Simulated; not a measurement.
Relativity in MnRh

```yaml
crystal:
  lattice:
    - [2.77893, 0.00000, 0.00000]
    - [0.00000, 2.77893, 0.00000]
    - [0.00000, 0.00000, 3.56000]
  atoms:
    - { symbol: Mn, position: [0.00000, 0.00000, 0.00000] }
    - { symbol: Rh, position: [0.50000, 0.50000, 0.50000] }
```

Atom numbers follow the list: Mn1, Rh2.

The geometry is COD entry 1538826, unchecked; take it as a test cell.

The magnetic state is the one reached from the start moments; no search over orders was made, so it needn't be the ground state.

One fixed cell is solved with PBE by full-potential LAPW under different relativistic treatments. Pressure is positive in compression.

The runs use a Γ-centred 12×12×9 k mesh, Fermi–Dirac smearing of 0.05 eV, basis error target 0.5 meV/atom, spin-polarised from start moments Mn1 4 μB.

```
                 setting  P (GPa)  lowest level at Γ above −25 eV, from the valence-band top or, without a gap, the Fermi level (eV)
     scalar-relativistic     0.68                                                                                              -8.01
        non-relativistic        ?                                                                                                  ?
with spin–orbit coupling     0.68                                                                                              -8.01
```

(1) What belongs in the row "non-relativistic", column "lowest level at Γ above −25 eV, from the valence-band top or, without a gap, the Fermi level (eV)"?

(2) Fill in "P (GPa)" for the row "non-relativistic".

Results:

(1) -7.46.

(2) 8.28.

Cost: 3 timed runs behind this (inputs of 2 atoms) took 49 s to 4.4 min of wall time each, on one thread (processor not recorded). The program was a development build.
